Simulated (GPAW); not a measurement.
A run of GPAW 26.7.0:

run.py

```python
import numpy as np
from ase import Atoms
from ase.dft.bandgap import bandgap
from ase.io import write
from gpaw import GPAW, PW
from gpaw.response.df import DielectricFunction

atoms = Atoms(['Pb', 'Pb', 'O', 'O'],
              cell=[[4.0682551615, 0.0, 0.0],
                    [0.0, 4.0682551615, 0.0],
                    [0.0, 0.0, 5.1082602403]],
              scaled_positions=[[0.5, 0.0, 0.76],
                                [0.0, 0.5, 0.24],
                                [0.5, 0.5, 0.0],
                                [0.0, 0.0, 0.0]],
              pbc=True)

calc = GPAW(mode=PW(650),
            xc='PBE',
            kpts={'size': (6, 6, 5), 'gamma': True},
            occupations={'name': 'fermi-dirac', 'width': 0.001},
            nbands=33,
            convergence={'density': 1e-06},
            maxiter=150,
            txt='gpaw.txt')
atoms.calc = calc
energy = atoms.get_potential_energy()
calc.write('gs.gpw')
write('result.traj', atoms)
print(f'Energy: {energy:.6f} eV')
print('Fermi level:', round(calc.get_fermi_level(), 4), 'eV')
print(f'Gap: {bandgap(calc)[0]:.4f} eV, direct: {bandgap(calc, direct=True)[0]:.4f} eV')

for size in [(8, 8, 7)]:
    name = 'x'.join(str(n) for n in size)
    dense = calc.fixed_density(kpts={'size': size, 'gamma': True},
                               nbands=66, convergence={'bands': 60, 'eigenstates': 1e-7},
                               update_fermi_level=True, txt=f'dense-{name}.txt')
    dense.write(f'{name}.gpw', mode='all')
    df = DielectricFunction(f'{name}.gpw', frequencies=np.array([0.0]), hilbert=False, eta=0.001,
                            ecut=80, nbands=60, intraband=False, txt=f'df-{name}.txt')
    for xc in ['RPA']:
        for direction in ['x', 'y', 'z', [0, 1, 1], [1, 0, 1], [1, 1, 0]]:
            e0, e = df.get_macroscopic_dielectric_constant(xc=xc, direction=direction)
            print(f'{name} {xc} {direction}: {e0:.4f} without, {e:.4f} with local fields')
```

Potentials or basis: GPAW PAW data sets (gpaw-data 1.2.1), pw.

The run is started by

```bash
$ OMP_NUM_THREADS=1 python run.py
```

Hardware: 1 thread of Arm Neoverse V1, with other jobs on the host.

How long does it take, and how much memory?

Wall time 6.6 min on 1 thread of Arm Neoverse V1 (shared host), peak memory 0.65 GiB. Counts: scf iterations 29, plane waves 3201, bands 33, k points 30.
